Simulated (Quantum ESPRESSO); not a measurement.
## NdH2 under changes of volume

One of the cells (13.639 Å³/atom); the others are scaled copies at fixed shape and fractional positions:

```
Nd H
1.0
     0.00000    2.73500    2.73500
     2.73500    0.00000    2.73500
     2.73500    2.73500    0.00000
Nd H
1 2
Direct
  0.00000 0.00000 0.00000
  0.75000 0.75000 0.75000
  0.25000 0.25000 0.25000
```

- Program: Quantum ESPRESSO 7.5
- Functional: PBE
- Potentials or basis: SSSP 1.3 efficiency PBE
- Cutoff: 816 eV
- Density cutoff: 6531 eV
- k mesh: 8 × 8 × 8
- Occupations: fermi-dirac, width 0.05 eV
- Spin: collinear spin, ferromagnetic start
- Starting moments: [3.0, 0.0, 0.0] μB

| volume (Å³/atom) | energy over the lowest point (meV/atom) | pressure (GPa) | moment (μB per cell) |
| --- | --- | --- | --- |
| 12.821 | 18.10 | 5.5 | 3.72 |
| 13.093 | ? | ? | ? |
| 13.366 | 4.46 | 2.6 | 3.75 |
| 13.639 | 1.18 | 1.3 | 3.77 |
| 13.912 | 0.00 | 0.2 | 3.78 |
| 14.185 | 0.71 | -0.9 | 3.79 |
| 14.457 | 3.15 | -1.8 | 3.80 |

Question: What does the run at 13.093 Å³/atom give?

Answer: Energy over the lowest point 10.02 meV/atom; pressure 3.9 GPa; moment 3.74 μB per cell.

Worked out: A Birch-Murnaghan fit of order 3 (a polynomial in V^(-2/3)) to the other rows has its minimum at 13.94 Å³/atom with B0 = V·E''(V) = 56 GPa and B' = 3.8. It gives 10.03 meV/atom at 13.093 Å³/atom, against the run's 10.02, and -dE/dV = 4.0 GPa, against 3.9. A straight line through the other rows of the moment, of slope 0.0492 μB per Å³/atom, gives 3.74 μB, against the run's 3.74.

Energies are extrapolated to zero smearing.

Caveats: the magnetic or orbital state may not be the lowest; without U or exact exchange the f levels are misplaced, which can close gaps and shift moments and volumes.

Timing: 7 timed runs behind this (PBE single point; inputs of 3 atoms) took 2.1 to 2.3 min of wall time each (median 2.2 min), on one thread of Arm Neoverse V1. Launch command: `OMP_NUM_THREADS=1 pw.x -in pw.in > pw.out`. The hosts were shared, so the times are rough.
